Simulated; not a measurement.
**Point defect: Br on a Se site in Bi₂Se₃**

Theory: DFT PBE, scalar-relativistic, plane waves, PAW. Run with 420 eV cutoff, 2×2×2 k-mesh, Gaussian smearing of 0.01 eV, collinear spin.

Host crystal, relaxed:

```
CELL_PARAMETERS angstrom
2.09458 1.20931 10.50463
-2.09458 1.20931 10.50463
0.00000 -2.41862 10.50463
ATOMIC_POSITIONS crystal
Bi 0.39525 0.39525 0.39525
Bi 0.60475 0.60475 0.60475
Se 0.00000 0.00000 0.00000
Se 0.22185 0.22185 0.22185
Se 0.77815 0.77815 0.77815
```

Supercell of 35 atoms, rows in host cell vectors: 2 -3 1; 3 -1 -2; 2 -1 0. Atoms relax at the host's cell from a start displaced at random by 0.05 Å near the defect, so other minima may exist. The cell is small, so energies carry finite-size errors of tenths of an eV. The host's Kohn–Sham gap is 0.70 eV. Atoms are taken from and returned to the elements' standard states.

Spin-orbit coupling is left out, which matters for the bands and energies of heavy elements. The starting moments were lost, and the run ended without a moment.

Defect: Br on a Se site set at (0.000, 0.000, 0.000) of the host cell. Before relaxation its nearest neighbours are 6 Bi at 3.11 Å.

| charge | E_f at the valence band top (eV) | moment (μB) | largest move (Å) | atoms near the site |
| --- | --- | --- | --- | --- |
| 0 | 0.06 | 0.00 | 0.15 | 6 Bi at 3.25 Å |

Cost: 5 of the runs behind this (inputs of 2 to 35 atoms) took 9.8 s to 25 min of wall time each (median 23 s), on 1 to 4 threads of AMD EPYC (Zen 3) or Intel Xeon at 2.5 GHz (Skylake/Cascade Lake), where recorded. Of these: PBE single point, 75 s on 4 threads; PBE relaxation, 25 min on 4 threads. This isn't a like-for-like benchmark. Some machines were shared with other jobs. The program was a development build.
